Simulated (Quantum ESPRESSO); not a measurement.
# Cu3Pt under changes of volume

One of the cells (12.766 Å³/atom); the others are scaled copies at fixed shape and fractional positions:

```
Pt Cu
1.0
     3.71000    0.00000    0.00000
     0.00000    3.71000    0.00000
     0.00000    0.00000    3.71000
Pt Cu
1 3
Direct
  0.00000 0.00000 0.00000
  0.50000 0.50000 0.00000
  0.50000 0.00000 0.50000
  0.00000 0.50000 0.50000
```

* Program: Quantum ESPRESSO 7.5
* Functional: r2SCAN
* Potentials or basis: SG15 PBE 1.2
* Cutoff: 1197 eV
* Density cutoff: 4789 eV
* k mesh: 3 × 3 × 3
* Occupations: fermi-dirac, width 0.05 eV
* Spin: no spin polarisation

```csv
volume (Å³/atom),energy over the lowest point (meV/atom),pressure (GPa)
12.000,?,?
12.256,5.02,5.2
12.511,0.00,1.0
12.766,1.21,-2.7
13.022,7.98,-5.9
13.277,19.58,-8.8
13.532,35.41,-11.3
```

Problem. What does the run at 12.000 Å³/atom give?

Solution. Energy over the lowest point 17.08 meV/atom; pressure 9.9 GPa.

Worked out: A Birch-Murnaghan fit of order 3 (a polynomial in V^(-2/3)) to the other rows has its minimum at 12.58 Å³/atom with B0 = V·E''(V) = 187 GPa and B' = 5.3. It gives 17.23 meV/atom at 12.000 Å³/atom, against the run's 17.08, and -dE/dV = 10.1 GPa, against 9.9.

Energies are extrapolated to zero smearing.

Caveats: all runs use coarse meshes; the potentials were made for another functional, which shifts forces and pressure.

Time and hardware: 7 timed runs behind this (r2SCAN single point; inputs of 4 atoms) took 1.7 to 1.9 min of wall time each (median 1.9 min), on 2 MPI ranks of Arm Neoverse V2. Launch command: `OMP_NUM_THREADS=1 mpirun -n 2 pw.x -nk 2 -in pw.in > pw.out`. The hosts were shared with other jobs, which can slow a run.
